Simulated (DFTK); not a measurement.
Write the native input for DFTK 0.8.2 that does the following.

```
Task                         : equation of state
Functional                   : PBE
Potentials or basis          : dojo.nc.sr.pbe.v0_4_1.standard.upf (PBE)
Cutoff                       : 1143 eV
k mesh                       : 8 × 8 × 8
Occupations                  : fermi-dirac, width 0.05 eV
Spin                         : no spin polarisation
Valence electrons            : Pt 18, Ti 12
Volume scales                : [0.94, 0.96, 0.98, 1.0, 1.02, 1.04, 1.06]
SCF tolerance on the density : 1e-06
```

TiPt:

```xyz
2
Lattice="3.1920 0.0000 0.0000 0.0000 3.1920 0.0000 0.0000 0.0000 3.1920" Properties=species:S:1:pos:R:3 pbc="T T T"
Pt    0.0000    0.0000    0.0000
Ti    1.5960    1.5960    1.5960
```

One way to write it, as run:

run.jl

```julia
using DFTK
using PseudoPotentialData
using Unitful, UnitfulAtomic
using LinearAlgebra, Printf
include("save.jl")
disable_threading()

# lattice vectors are the columns
lattice = austrip(1u"Å") * [         3.192            0.0            0.0;
                      0.0          3.192            0.0;
                      0.0            0.0          3.192]
symbols   = [:Pt, :Ti]
positions = [[0.0, 0.0, 0.0],
             [0.5, 0.5, 0.5]]
pseudopotentials = PseudoFamily("dojo.nc.sr.pbe.v0_4_1.standard.upf")
elements = Dict(s => ElementPsp(s, pseudopotentials) for s in unique(symbols))
atoms    = [elements[s] for s in symbols]

build_model(lattice, positions; symmetries=true) =
    model_DFT(lattice, atoms, positions;
              functionals=PBE(),
              temperature=austrip(0.05u"eV"),
              smearing=Smearing.FermiDirac(),
              symmetries)
Ecut  = 42.0  # hartree
kgrid = [8, 8, 8]
tol   = 1e-6
to_GPa = ustrip(uconvert(u"GPa", 1u"hartree/bohr^3"))

results["points"] = []
for scale in [0.94, 0.96, 0.98, 1.0, 1.02, 1.04, 1.06]
    println("\n=== scale = ", scale)
    model = build_model(cbrt(scale) * lattice, positions)
    basis = PlaneWaveBasis(model; Ecut, kgrid)
    t0 = time()
    scfres = self_consistent_field(basis;
                                   tol,
                                   nbandsalg=AdaptiveBands(model; n_bands_converge=20))
    seconds = time() - t0
    @printf "SCF: %d iterations, %.1f s\n" scfres.n_iter seconds
    forces = compute_forces_cart(scfres)
    stress = compute_stresses_cart(scfres)
    @printf "V = %.5f Å^3  F = %.8f Ha  max force = %.5f eV/Å  p = %.4f GPa\n" ustrip(auconvert(u"Å^3", model.unit_cell_volume)) scfres.energies.total ustrip(auconvert(u"eV/Å", maximum(norm, forces))) (-tr(stress) / 3 * to_GPa)
    push!(results["points"], save_scf!(scfres; forces, stress, d=Dict{String,Any}("seconds" => seconds, "n_matvec" => get(scfres, :n_matvec, 0))))
end

# third-order Birch-Murnaghan fit in x = V^(-2/3)
V = [0.94, 0.96, 0.98, 1.0, 1.02, 1.04, 1.06] * abs(det(lattice))
E = [p["total"] for p in results["points"]]
x = V .^ (-2 / 3)
c = [x .^ 0 x x .^ 2 x .^ 3] \ E
Δ = c[3]^2 - 3c[2] * c[4]
if Δ > 0
    x0 = (-c[3] + sqrt(Δ)) / 3c[4]
    B0 = 4 / 9 * x0^(7 / 2) * (2c[3] + 6c[4] * x0)
    @printf "V0 = %.4f Å^3  B0 = %.2f GPa\n" ustrip(auconvert(u"Å^3", x0^(-3 / 2))) B0 * to_GPa
end
```

Potentials or basis: dojo.nc.sr.pbe.v0_4_1.standard.upf (PBE).

The run is started by

```bash
$ julia --threads=1 run.jl  # save.jl only writes the numbers to a file and isn't shown; printed stress counts tension as positive; times include loading and compiling
```

Results of the run:

* Equilibrium volume: 16.07 Å³/atom
* Bulk modulus: 183 GPa
* Pressure derivative of the bulk modulus: 4.6

Wall time 6.8 min on 1 thread of AMD EPYC 9R45 96-Core Processor (Zen 5), with other jobs on the host, peak memory 1.9 GiB.
